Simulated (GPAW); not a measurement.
Wanted: an ASE script for a GPAW 26.7.0 run.

| Item | Value |
| --- | --- |
| Task | single point |
| Functional | PBEsol |
| Potentials or basis | PAW data sets generated in the run's folder for this functional |
| Cutoff | 600 eV |
| Basis | pw |
| k mesh | 7 × 7 × 7 |
| Occupations | fermi-dirac, width 0.05 eV |
| Spin | no spin polarisation |
| Maxiter | 150 |

Crystal: Ti3Sn.

```
Sn Ti
1.0
     0.00000    3.30520    3.30520
     3.30520    0.00000    3.30520
     3.30520    3.30520    0.00000
Sn Ti
1 3
Cartesian
  3.3052 3.3052 3.3052
  0.0000 0.0000 0.0000
  1.6526 1.6526 1.6526
  4.9578 4.9578 4.9578
```

Measurements of this composition are mostly on another form, of space group No. 194.

The input as run:

run.py

```python
from ase import Atoms
from ase.dft.bandgap import bandgap
from ase.io import write
from ase.units import Bohr, GPa
from gpaw import GPAW, PW, setup_paths
from gpaw.elf import elf_from_dft_calculation

setup_paths.insert(0, '.')

atoms = Atoms(['Sn', 'Ti', 'Ti', 'Ti'],
              cell=[[0.0, 3.3052, 3.3052],
                    [3.3052, 0.0, 3.3052],
                    [3.3052, 3.3052, 0.0]],
              scaled_positions=[[0.5, 0.5, 0.5],
                                [0.0, 0.0, 0.0],
                                [0.25, 0.25, 0.25],
                                [0.75, 0.75, 0.75]],
              pbc=True)

calc = GPAW(mode=PW(600),
            xc='PBEsol',
            kpts={'size': (7, 7, 7), 'gamma': True},
            occupations={'name': 'fermi-dirac', 'width': 0.05},
            nbands=44,
            convergence={'density': 1e-05, 'energy': 1e-05},
            maxiter=150,
            txt='gpaw.txt')
atoms.calc = calc
energy = atoms.get_potential_energy()
forces = atoms.get_forces()
stress = atoms.get_stress()
calc.write('gs.gpw')
write('result.traj', atoms)
print(f'Energy: {energy:.6f} eV')
print('Forces (eV/A):')
print(forces.round(4))
print('Stress (GPa):', (stress / GPa).round(3))
print('Fermi level:', round(calc.get_fermi_level(), 4), 'eV')
print(f'Gap: {bandgap(calc)[0]:.4f} eV, direct: {bandgap(calc, direct=True)[0]:.4f} eV')

# fields on the real-space grid
write('density.cube', atoms, data=calc.get_pseudo_density() * Bohr**3)
write('potential.cube', atoms, data=calc.get_electrostatic_potential())
write('elf.cube', atoms, data=elf_from_dft_calculation(calc).data)
```

Potentials or basis: PAW data sets generated in the run's folder for this functional, pw.

The run is started by

```sh
$ gpaw-setup -f PBEsol Sn Ti
$ OMP_NUM_THREADS=1 python run.py
```

Results of the run:

| Quantity | Value |
| --- | --- |
| Pressure | -5.6 GPa |
| Band gap on the k mesh | none (metal or under the smearing width) |

Wall time 52 s on 1 thread of Arm Neoverse V2 (shared host), peak memory 0.21 GiB.
